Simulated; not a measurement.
## HfRu: pressure against volume

HfRu, Pm-3m, a = 3.209 Å. The structure is a COD entry; whether it is the stable form wasn't checked. The program: PBEsol, PAW, 420 eV, Γ-centred 14×14×14 mesh on 2 atoms, Gaussian smearing 0.10 eV; no spin polarisation. Symmetry fixes shape and atoms, so the cell is only scaled; pressure is positive in compression.

| V (Å³/atom) | P (GPa) |
| --- | --- |
| 14.537 | 35.45 |
| 15.032 | 24.40 |
| 15.528 | 14.93 |
| 16.023 | 6.87 |
| 16.519 | 0.00 |
| 17.015 | ? |
| 17.510 | -10.94 |
| 18.171 | -16.59 |

Task: Take V0 = 16.519 Å³/atom, fit the third-order Birch–Murnaghan form to the other rows, and predict the missing pressure.

Result: With the Eulerian strain f = ½[(V0/V)^(2/3) − 1] and y = P/[3f(1 + 2f)^(5/2)], the form is the line y = B0 + 1.5 B0 (B0′ − 4) f. Rows (f, y): 0.04447, 214.7; 0.03245, 214.2; 0.02105, 213.3; 0.01027, 211.9; -0.01905, 210.9; -0.03078, 210.6. Means f = 0.009735, y = 212.60; Σ(Δf)² = 0.004321, ΣΔfΔy = 0.2468; the slope is their ratio. y = 212.0 + 57.12 f GPa, so B0 = 212.0 GPa and B0′ = 4 + 2 × (57.12)/(3 × 212.0) = 4.18. At V = 17.015, f = -0.00976, y = 211.44 and P = -5.89 GPa. The run gave -5.88 GPa, so the fit is 0.01 GPa too low, within the rms miss on the fitted rows (0.02 GPa).

Spin–orbit coupling is left out, which can shift energies with elements as heavy as these.

Wall time of the runs with 2 atoms in the input, where recorded: PBEsol single point (7 runs), 4 to 6.8 s each; PBEsol cell relaxation, 29 s. They ran on one thread of Arm Neoverse V2. Each time covers all that its run computed. The hosts were shared with other jobs. The program was a development build.
